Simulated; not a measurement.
Runs of the program on AlAs. The structure is cubic, space group F-43m (No. 216). The conventional cell has a = 5.661 Å, b = 5.661 Å, c = 5.661 Å, α = 90.00°, β = 90.00°, γ = 90.00°. As (site symmetry -43m) is surrounded by 4 Al at 2.45 Å. Al (site symmetry -43m) is surrounded by 4 As at 2.45 Å.

```tsv
cell	gap on the mesh (eV)	pressure (GPa)
relaxed to 30 GPa	0.82	30.0
relaxed	(a)	0.0
relaxed to 10 GPa	(b)	10.0
relaxed to 20 GPa	0.97	20.0
relaxed to 5 GPa	1.23	5.0
```

Alike in all rows: task relaxation of cell and atoms; level PBEsol; potentials or basis all-electron LAPW, scalar-relativistic; no spin polarisation; k mesh 8 × 8 × 8; smearing fermi-dirac 0.05 eV; basis error allowed 0.001 eV/atom.

Task: Estimate the missing entries.

Result: (a) 1.34; (b) 1.14.

A k mesh can miss the band edges, and the runs leave out spin-orbit coupling on As.

Runs at the PBE level aren't shown here.

Run times: 5 timed runs behind this (PBEsol cell relaxation; inputs of 2 atoms) took 22 to 41 s of wall time each (median 33 s), on one thread of Arm Neoverse V1. The hosts were shared, so the times are rough. The program was a development build.
